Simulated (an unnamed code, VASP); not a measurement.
**TiSe in VASP and in the unnamed code**

```
CELL_PARAMETERS angstrom
4.17836 0.00000 0.00000
0.00000 4.17836 0.00000
0.00000 0.00000 5.98442
ATOMIC_POSITIONS crystal
Se 0.00000 0.50000 0.76056
Se 0.50000 0.00000 0.23944
Ti 0.00000 0.00000 0.00000
Ti 0.50000 0.50000 0.00000
```

The cell comes from a database or a generator and needn't be the stable form of this composition.

Alike in both runs: task single point; functional PBEsol; k mesh 7 × 7 × 5; occupations gaussian, width 0.05 eV; no spin polarisation.

|  | VASP | unnamed code |
| --- | --- | --- |
| version | VASP 6.6.1 | unnamed code |
| potentials or method | VASP PAW PBE potentials, release 64 (Se, Ti_pv) | unnamed-code PAW |
| plane-wave cutoff (eV) | 520 | 420 |
| valence electrons in the cell | 32 | 56 |

VASP gave:

| Property | Result |
| --- | --- |
| gap on the k mesh at the Fermi level (eV) | none |
| pressure (GPa) | -2.7 |
| largest component of the traceless stress (GPa) | 0.55 |
| rms of the force components (eV/Å) | 0.125 |

Task: What did the unnamed code give for the same quantities?

Result: gap on the k mesh at the Fermi level (eV): none; pressure (GPa): -2.9; largest component of the traceless stress (GPa): 0.57; rms of the force components (eV/Å): 0.139.

Atom by atom the forces differ by 0.014 eV/Å (rms over components). A gap of «none» marks a metal or a gap that the smearing closes. The two sets of potentials don't hold the same shells in valence.

Caveats: this functional lacks dispersion, which binds the layers, so the pressure and a relaxed spacing across them are unreliable; the PAW data sets were made with another functional, which shifts forces and pressure a little (VASP); the PAW data sets come from PBE, with cores solved anew for the run's functional, which leaves a small shift of forces and pressure (unnamed code).

Time and hardware:

- unnamed code: 4.2 s of wall time on 2 threads of an Intel Xeon Platinum 8259CL (Skylake/Cascade Lake), started by `dft run input.yaml --threads 2 --pin off --max-ram 5632MiB --backend cpu --events-out ev --progress --plain --runs-dir out`.

Each time is that of a single run on a host shared with other jobs, which can slow it. A time includes anything else that the run computed. The unnamed code was a development build.
